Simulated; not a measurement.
# Cu3SbS4: the cell at several levels of theory

An exercise on one series of results from a longer session: the logs are not shown, and one member is left open.

Program: an electronic-structure code. PAW datasets, plane waves, zero pressure. (Simulation; spin polarisation is off.)

## Starting point

The symmetry is I-42m (No. 121, tetragonal); conventional cell a = 5.391 Å, c = 10.763 Å, 19.55 Å³ an atom. Cu has 4 S at 2.31 Å; Cu has 4 S at 2.33 Å; Sb has 4 S at 2.38 Å; S has 3 Cu at 2.31–2.33 Å and 1 Sb at 2.38 Å.

The structure in full:

```cif
data_structure
_symmetry_space_group_name_H-M 'I-42m'
_symmetry_Int_Tables_number 121
_cell_length_a 5.3911
_cell_length_b 5.3911
_cell_length_c 10.7633
_cell_angle_alpha 90.000
_cell_angle_beta 90.000
_cell_angle_gamma 90.000
_cell_volume 312.82
loop_
_atom_site_label
_atom_site_type_symbol
_atom_site_symmetry_multiplicity
_atom_site_Wyckoff_symbol
_atom_site_fract_x
_atom_site_fract_y
_atom_site_fract_z
_atom_site_occupancy
Cu1 Cu 4 d 0.50000 0.00000 0.25000 1
Cu2 Cu 2 b 0.50000 0.50000 0.00000 1
Sb1 Sb 2 a 0.00000 0.00000 0.00000 1
S1 S 8 i 0.24577 0.24577 0.37108 1
```

The first run:

input.yaml reads:

```yaml
crystal:
  lattice:
    - [-2.69555, 2.69555, 5.38165]
    - [2.69555, -2.69555, 5.38165]
    - [2.69555, 2.69555, -5.38165]
  atoms:
    - { symbol: Cu, position: [0.25, 0.75, 0.5] }
    - { symbol: Cu, position: [0.75, 0.25, 0.5] }
    - { symbol: Cu, position: [0.5, 0.5, 0.0] }
    - { symbol: Sb, position: [0.0, 0.0, 0.0] }
    - { symbol: S, position: [0.61685, 0.61685, 0.49154] }
    - { symbol: S, position: [0.38315, 0.87469, 0.0] }
    - { symbol: S, position: [0.12531, 0.12531, 0.50846] }
    - { symbol: S, position: [0.87469, 0.38315, 0.0] }
kpoints:
  mp_grid: { grid: [6, 6, 6] }
hamiltonian:
  xc: pbe
scf:
  occupations: { method: fermi_dirac, width: 0.02 }
relax:
  f_tol: 0.005
  cell: {}
```

Run with:

```console
$ dft run input.yaml --threads 4 --pin off --max-ram 7372MiB --backend cpu --events-out ev --progress --plain --runs-dir out
```

Steps of the session up to this table: Relaxing with PBE; Relaxing with r2SCAN; PBEsol: cell and atoms; LDA: cell and atoms.

One table of the session follows, with a row left open; its other results are not shown here.

| level | a (Å) | c (Å) | volume (Å³/atom) |
| --- | --- | --- | --- |
| PBE | ? | ? | ? |
| r2SCAN | 5.370 | 10.746 | 19.367 |
| PBEsol | 5.334 | 10.644 | 18.929 |
| LDA | 5.280 | 10.534 | 18.356 |

Q: Estimate the row for PBE from the others.

**Answer.** a (Å): 5.430; c (Å): 10.837; volume (Å³/atom): 19.970. In the column «a (Å)» it is the highest.

In words: The first relaxation changed the volume by +2.1 % from the start. The volume runs from LDA (least) to PBE (most), a spread of 8.8 %, or 2.8 % in length if all axes shared it alike.

Wall time of the runs with 8 atoms in the input: PBE relaxation, 29 s; LDA relaxation, 32 s; PBEsol relaxation, 37 s; r2SCAN relaxation, 60 s. They ran on 4 threads of Arm Neoverse V2. Each time covers all that its run computed. The hosts were shared, so the times are rough. The program was a development build.
